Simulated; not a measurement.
# LiMnO$_{2}$, single point

LiMnO$_{2}$ is taken in the coordinates of a database entry, unrelaxed (space group Pmmn), 8 atoms in the cell. Forces or pressure are large there, so the entry is far from the computed equilibrium and may be faulty or of a sample under other conditions. Source: COD entry 1513880; it may be a high-temperature, high-pressure or metastable form.

Computed with DFT, PBE, PAW, plane waves, scalar-relativistic (development build ahead of 0.2.0).

Input file:

```yaml
crystal:
  lattice:
    - [2.804, 0.0, 0.0]
    - [0.0, 4.576, 0.0]
    - [0.0, 0.0, 5.758]
  atoms:
    - { symbol: Li, position: [0.0, 0.0, 0.125] }
    - { symbol: Li, position: [0.5, 0.5, 0.875] }
    - { symbol: Mn, position: [0.0, 0.0, 0.625] }
    - { symbol: Mn, position: [0.5, 0.5, 0.375] }
    - { symbol: O, position: [0.0, 0.5, 0.165] }
    - { symbol: O, position: [0.5, 0.0, 0.415] }
    - { symbol: O, position: [0.5, 0.0, 0.835] }
    - { symbol: O, position: [0.0, 0.5, 0.585] }
hamiltonian:
  xc: pbe
  pseudopotentials: { kind: paw }
basis:
  ecutwfc: 420
kpoints:
  mp_grid: { grid: [7, 5, 4] }
scf:
  occupations: { method: fermi_dirac, width: 0.05 }
  lower_state_search: "off"
output:
  forces: true
  stress: true
```

Program output, abridged:

```
Pseudopotentials: kind: paw
Pseudopotential: Li, paw, valence charge 3, recommended cutoff 420 eV (normal), Li.paw
Pseudopotential: Mn, paw, valence charge 15, recommended cutoff 420 eV (normal), Mn.paw
Pseudopotential: O, paw, valence charge 6, recommended cutoff 420 eV (normal), O.paw
Functional definition: PBE
Crystal: 8 atoms, lattice volume = 73.881 Å³
Basis set: ecut = 420 eV, 1437 PW (Γ), exchange–correlation on 40×64×80 points (8 copies of the dense FFT grid, shifted against one another)
Bands: 38, of which v1, the nominal top of the filled ones, is band 30 counted from 1 (29 counted from 0)
Symmetry: 8 space group operations
Space group: Pmmn (ITA 59), of the structure as read, at distance tolerance 4.2e-5 Å
k-points: 36 of 140
Non-local potential: Li, projectors of the file, l = 0: 3, l = 1: 2, l = 2: 1
Non-local potential: Mn, projectors of the file, l = 0: 3, l = 1: 2, l = 2: 3, l = 3: 1
Non-local potential: O, projectors of the file, l = 0: 2, l = 1: 2, l = 2: 1
Initial density: superposition of atomic densities (neutral atoms: chi_scale 0, normalization atom), corrected by the library's trained network
Initial wavefunctions: pseudopotential atomic-orbital guess
Functional: x = pbe(κ = 0.804, μ = 0.2195149727645171), c = pbe(β = 0.06672455060314922)
SCF iter   1: F=—  HF=-10478.384739 eV  |F-HF|=—  |Δ(HF+E_count)|=         —  Δρ=1.53e-2  dr2=7.09e-2  ethr=1.77e-3  ⟨swp⟩=6.6  Hψ=4985  notcnv=0
preconditioner: auto → Kerker (q_TF=auto, 2.635 Å⁻¹)  [metal: Δε(μ)=0.011 eV  Ē_g=9.768 eV  σ=0.050 eV  W_gap=0.05  n_scr=24 (ndim 8)  ℏωp=27.3 eV  f_vac=0.008  D(μ)=6.79/eV (n_scr^D=76)]
SCF iter   2: F=—  HF=-10478.373307 eV  |F-HF|=—  |Δ(HF+E_count)|=   1.14e-2  Δρ=5.06e-3  dr2=1.44e-2  ethr=1.18e-4  ⟨swp⟩=2.0  Hψ=1799  notcnv=0  defer=1
SCF iter   3: F=—  HF=-10478.372159 eV  |F-HF|=—  |Δ(HF+E_count)|=   1.15e-3  Δρ=2.48e-3  dr2=4.63e-3  ethr=2.40e-5  ⟨swp⟩=1.0  Hψ=1351  notcnv=0  defer=1
SCF iter   4: F=—  HF=-10478.371683 eV  |F-HF|=—  |Δ(HF+E_count)|=   4.76e-4  Δρ=6.66e-4  dr2=5.13e-4  ethr=7.72e-6  ⟨swp⟩=1.0  Hψ=1351  notcnv=0  defer=1
SCF iter   5: F=—  HF=-10478.371625 eV  |F-HF|=—  |Δ(HF+E_count)|=   5.77e-5  Δρ=2.84e-4  dr2=1.62e-4  ethr=8.55e-7  ⟨swp⟩=1.1  Hψ=1361  notcnv=0  defer=1
SCF iter   6: F=—  HF=-10478.371590 eV  |F-HF|=—  |Δ(HF+E_count)|=   3.52e-5  Δρ=1.21e-4  dr2=2.18e-5  ethr=2.70e-7  ⟨swp⟩=2.1  Hψ=1765  notcnv=0  defer=1
SCF iter   7: F=—  HF=-10478.371563 eV  |F-HF|=—  |Δ(HF+E_count)|=   2.73e-5  Δρ=6.12e-5  dr2=3.31e-6  ethr=3.63e-8  ⟨swp⟩=2.1  Hψ=2141  notcnv=0  defer=1
SCF iter   8: F=—  HF=-10478.371562 eV  |F-HF|=—  |Δ(HF+E_count)|=   2.56e-7  Δρ=1.60e-5  dr2=4.41e-7  ethr=5.52e-9  ⟨swp⟩=2.0  Hψ=1929  notcnv=0  defer=1
SCF iter   9: F=-10478.371562 eV  HF=-10478.371562 eV  |F-HF|=1.24e-8  |Δ(HF+E_count)|=   1.05e-8  Δρ=5.39e-6  dr2=4.18e-8  ethr=1.67e-10  ⟨swp⟩=4.4  Hψ=4876  notcnv=0
SCF 1 converged in 9 iterations: F = -10478.371562 eV  dr2 = 4.18e-8
  greatest PAW one-centre occupation: 1.000 electrons in one spin orbital (limit 2), on the Mn atom at site 3 (counted from 0), in its partial waves of l = 0
SCF converged after 9 iterations
Free energy (F): -10478.371562 eV
Harris-Foulkes:  -10478.371562 eV  (|F-HF|=1.24e-8)
Internal energy: -10478.304023 eV  (E = F + TS)
E sigma→0 (E₀):  -10478.337793 eV
Entropy (-TS):   -0.067540 eV (-8.442 meV/atom)
Fermi energy:    10.435481 eV
--- Per-component energies (eV) ---
  E_band       = -751.305532
  E_kinetic    = 1356.543405
  E_local      = -6993.122326  (includes V_loc(G=0)·N_el)
  E_nonlocal   = 608.275956
  E_hartree    = 2865.735439
  E_xc         = -544.996443
  E_vxc        = -696.870063  (∫ρ·V_xc dr)
  E_paw        = -3269.798518  (= ΣΔE_a)
  E_vpaw       = -757.608718  (= ΣTr[D̂ρ^β])
  E_aug_tail   = 0.009641  (compensation charges beyond the density's cutoff)
  E_ewald      = -4500.951177
  E_smearing   = -0.067540  (= −TS)
  E_closure    = -0.000000  (closes the sum)
  Σ components = -10478.371562   (vs F -10478.371562, Δ=0.00e0)
--- Forces (eV/Å), atoms counted from 1 ---
  atom   1  Li     0.00000000     0.00000000    -0.13146245
  atom   2  Li     0.00000000     0.00000000     0.13146245
  atom   3  Mn     0.00000000     0.00000000     0.72562825
  atom   4  Mn     0.00000000     0.00000000    -0.72562825
  atom   5  O      0.00000000     0.00000000    -1.10180243
  atom   6  O      0.00000000     0.00000000    -2.29065568
  atom   7  O      0.00000000     0.00000000     1.10180243
  atom   8  O      0.00000000     0.00000000     2.29065568
  max |Σ_I F_I| component: 0.00e0 eV/Å
--- Stress (GPa, compression-positive) ---
        8.184907       0.000000       0.000000
        0.000000     -12.355126       0.000000
        0.000000       0.000000       7.179449
  P = ⅓ Tr σ = 1.0031 GPa (10.031 kbar)
```

Among 13 converged runs of this cell from various starts and settings, this end is 325 meV/atom above the lowest found (antiferromagnetic, site moments Mn3 2.96, Mn4 -2.96 μB, total 0.00 μB per cell, a gap of 0.54 eV on the k-mesh).

A semilocal functional without U tends to delocalise d and f electrons, and can give a metal where the real compound is an insulator. Gaps of semilocal functionals run low against measured ones.

The run took 2.3 s on 2 threads of Arm Neoverse V2 (shared host), peak memory 0.38 GiB.
